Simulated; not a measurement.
# ThCu2P2 (P-3m1): other levels of theory at one geometry

The task here is to estimate one member of a computed series from the others.

Program: an electronic-structure code. Level of theory: DFT at several levels, plane waves, PAW. These are calculated values, not measurements.

3 further runs of the same task are left out: 2 that didn't finish, 1 set aside as unsound or not needed.

**The system as given**

It takes space group P-3m1 (No. 164, trigonal). The conventional cell has a = 4.023 Å, b = 4.023 Å, c = 6.490 Å, α = 90.00°, β = 90.00°, γ = 120.00°. Th (site symmetry -3m) has 6 P at 2.90 Å and 6 Cu at 3.30 Å as nearest neighbours. Cu (site symmetry 3m) is surrounded by 4 P at 2.40 to 2.41 Å. P (site symmetry 3m) has 4 Cu at 2.40 to 2.41 Å and 3 Th at 2.90 Å as nearest neighbours.

Coordinates:

```cif
data_structure
_symmetry_space_group_name_H-M 'P 1'
_symmetry_Int_Tables_number 1
_cell_length_a 4.0229
_cell_length_b 4.0229
_cell_length_c 6.4903
_cell_angle_alpha 90.000
_cell_angle_beta 90.000
_cell_angle_gamma 120.000
_cell_volume 90.96
loop_
_atom_site_label
_atom_site_type_symbol
_atom_site_fract_x
_atom_site_fract_y
_atom_site_fract_z
_atom_site_occupancy
Th1 Th 0.00000 0.00000 0.00000 1
Cu1 Cu 0.33333 0.66667 0.63859 1
Cu2 Cu 0.66667 0.33333 0.36141 1
P1 P 0.33333 0.66667 0.26774 1
P2 P 0.66667 0.33333 0.73226 1
```

An earlier run at PBE left this cell at 18.193 Å³/atom and 0.01 GPa (8×8×6 mesh), gap on the mesh 0.12 eV.

Levels to run: PBE+SOC; r²SCAN; PBEsol; LDA; HSE06. Hardware: 4 threads of Arm Neoverse V2, shared host.

Set-up of the first run:

The input, input.yaml:

```yaml
crystal:
  lattice:
    - [4.022896954, 0.0, 0.0]
    - [-2.011448477, 3.4839309589, 0.0]
    - [0.0, 0.0, 6.4902628349]
  atoms:
    - { symbol: Th, position: [0.0, 0.0, 0.0] }
    - { symbol: Cu, position: [0.3333333333, 0.6666666667, 0.6385894348] }
    - { symbol: Cu, position: [0.6666666667, 0.3333333333, 0.3614105652] }
    - { symbol: P, position: [0.3333333333, 0.6666666667, 0.2677436625] }
    - { symbol: P, position: [0.6666666667, 0.3333333333, 0.7322563375] }
basis:
  ecutwfc: 420
  ecutrho_ratio: 4
kpoints:
  mp_grid: { grid: [8, 8, 6] }
hamiltonian:
  xc: pbe
scf:
  occupations: { method: gaussian, width: 0.05 }
output:
  forces: true
  stress: true
  eigenvalues: true
  populations: true
  hubbard: { sites: [{ species: Th, l: f }] }
  dos: { projected: true, de: 0.02 }
  write_density: true
  write_potential: true
  elf: true
  volumetric_format: npy
magnetization:
  noncollinear: true
  spin_orbit: true
```

Started as:

```
$ dft run input.yaml --threads 4 --pin off --max-ram 6144MiB --backend cpu --events-out ev --progress --plain --runs-dir out
```

Among the steps run: PBE+SOC; r²SCAN; PBEsol; LDA; HSE06.

One of the session's tables, all rows but one given; the rest of the session is left out.

```
  level  gap on the mesh (eV)  pressure (GPa)
    PBE                  0.12             0.0
    LDA                     ?               ?
 PBEsol                  0.07            -4.5
PBE+SOC                  0.09            -0.1
 r²SCAN                  0.26            -0.8
  HSE06                  0.42             0.0
```

**Question.** Estimate the row for LDA.

**Answer.** gap on the mesh (eV): 0.08; pressure (GPa): -7.2. In the column «gap on the mesh (eV)» it lies between PBEsol (0.07) and PBE+SOC (0.09).

The pressure runs from -7.2 GPa (LDA) to 0.0 GPa (PBE); a negative pressure means that level wants a smaller cell, a positive one a larger cell. The gap is widest with HSE06 (0.42 eV) and narrowest with PBEsol (0.07 eV). Total energies of different levels have different zeros and can't be compared.

Caveats from the session: Warnings in the runs' records: stress exchange threshold loose, stress scf threshold loose.
